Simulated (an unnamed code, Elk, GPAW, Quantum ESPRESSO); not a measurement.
**Hf: programs and potentials compared**

```
CELL_PARAMETERS angstrom
0.00000 2.22000 2.22000
2.22000 0.00000 2.22000
2.22000 2.22000 0.00000
ATOMIC_POSITIONS crystal
Hf 0.00000 0.00000 0.00000
```

This isn't the form of Hf at room conditions, which is hcp.

Alike in all runs: task equation of state; functional LDA; k mesh 10 × 10 × 10; occupations fermi-dirac, width 0.05 eV; no spin polarisation; no spin-orbit coupling. LDA stands for any of its common fits.

```json
{"program and potentials": "Quantum ESPRESSO, GBRV 1.5 LDA", "plane-wave cutoff (eV)": "612", "notes": "-", "equilibrium volume (Å³/atom)": "20.87", "bulk modulus (GPa)": "120.7"}
{"program and potentials": "GPAW, the program's PAW data sets (release 1.2.1) made for this functional", "plane-wave cutoff (eV)": "600", "notes": "-", "equilibrium volume (Å³/atom)": "20.85", "bulk modulus (GPa)": "121.7"}
{"program and potentials": "Elk, all-electron APW+lo, large basis", "plane-wave cutoff (eV)": "-", "notes": "-", "equilibrium volume (Å³/atom)": "20.77", "bulk modulus (GPa)": "121.5"}
{"program and potentials": "unnamed code, all-electron LAPW, scalar-relativistic", "plane-wave cutoff (eV)": "-", "notes": "-", "equilibrium volume (Å³/atom)": "20.77", "bulk modulus (GPa)": "120.9"}
```

The equilibrium volume spans 20.77 (Elk, all-electron APW+lo, large basis) to 20.87 Å³/atom (Quantum ESPRESSO, GBRV 1.5 LDA), with all-electron results at 20.77. The bulk modulus spans 120.7 (Quantum ESPRESSO, GBRV 1.5 LDA) to 121.7 GPa (GPAW, the program's PAW data sets (release 1.2.1) made for this functional), with all-electron results at 120.9 to 121.5. For a metal such a mesh isn't converged, which the comparison doesn't need.

Differences between rows come from potentials, basis sets and numerical settings, since the functional is the same but for its coding. Runs on potential files found faulty are left out.

Wall-clock times: LDA equation of state in the unnamed code, 37 s on one thread. The hosts were shared, so the times are rough. The unnamed code was a development build. The version of Quantum ESPRESSO was 7.5.
